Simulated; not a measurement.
HfPbO3:

```xyz
5
Lattice="4.1555 0.0000 0.0000 0.0000 4.1555 0.0000 0.0000 0.0000 4.1555" Properties=species:S:1:pos:R:3 pbc="T T T"
Pb    0.0000    0.0000    0.0000
Hf    2.0777    2.0777    2.0777
O     2.0777    2.0777    0.0000
O     2.0777    0.0000    2.0777
O     0.0000    2.0777    2.0777
```

The cell comes from a database or a generator and needn't be the stable form of this composition.

- Program: an electronic-structure code
- Task: relaxation of cell and atoms
- Functional: PBEsol
- Potentials or basis: built-in PAW
- Cutoff: 420 eV (not typed: the program's choice for these potentials)
- k mesh: 7 × 7 × 7
- Occupations: fermi-dirac, width 0.05 eV
- Spin: no spin polarisation

At the start: volume 14.35 Å³/atom.

Q: How do energy, volume and symmetry change on relaxing?

A: It ends after 7 steps and the volume is 13.98 Å³/atom (-2.6 %); space group Pm-3m (No. 221, to 0.05 Å).

The path:
```csv
step,energy change (eV),largest force (eV/Å),volume (Å³)
1,0.0000,0.0000,71.76
2,-0.0293,0.0000,69.05
3,-0.0323,0.0000,69.97
4,-0.0324,0.0000,69.94
5,-0.0266,0.0000,69.94
6,-0.0268,0.0000,69.88
7,-0.0266,0.0000,69.88
```

Final structure:
```yaml
crystal:
  lattice:
    - [4.11885, 0.00000, 0.00000]
    - [0.00000, 4.11885, 0.00000]
    - [0.00000, 0.00000, 4.11885]
  atoms:
    - { symbol: Pb, position: [0.00000, 0.00000, 0.00000] }
    - { symbol: Hf, position: [0.50000, 0.50000, 0.50000] }
    - { symbol: O, position: [0.50000, 0.50000, 0.00000] }
    - { symbol: O, position: [0.50000, 0.00000, 0.50000] }
    - { symbol: O, position: [0.00000, 0.50000, 0.50000] }
```

Caveat: the plane-wave basis is chosen anew once the cell has moved, so the energies of steps on either side of that aren't comparable; the pressure holds a Pulay correction of +0.6 GPa for the finite cutoff; the PAW data sets come from PBE, with cores solved anew for the run's functional, which leaves a small shift of forces and pressure.

Cost: a run of the PBEsol cell relaxation behind this (5 atoms in its input) took 21 s on one thread of Intel Xeon at 2.3 GHz, with a peak memory of 0.42 GiB. The command was `dft run input.yaml --threads 1 --pin off --max-ram 3584MiB --backend cpu --events-out ev --progress --plain --runs-dir out`. The host was shared, and the program was a development build.
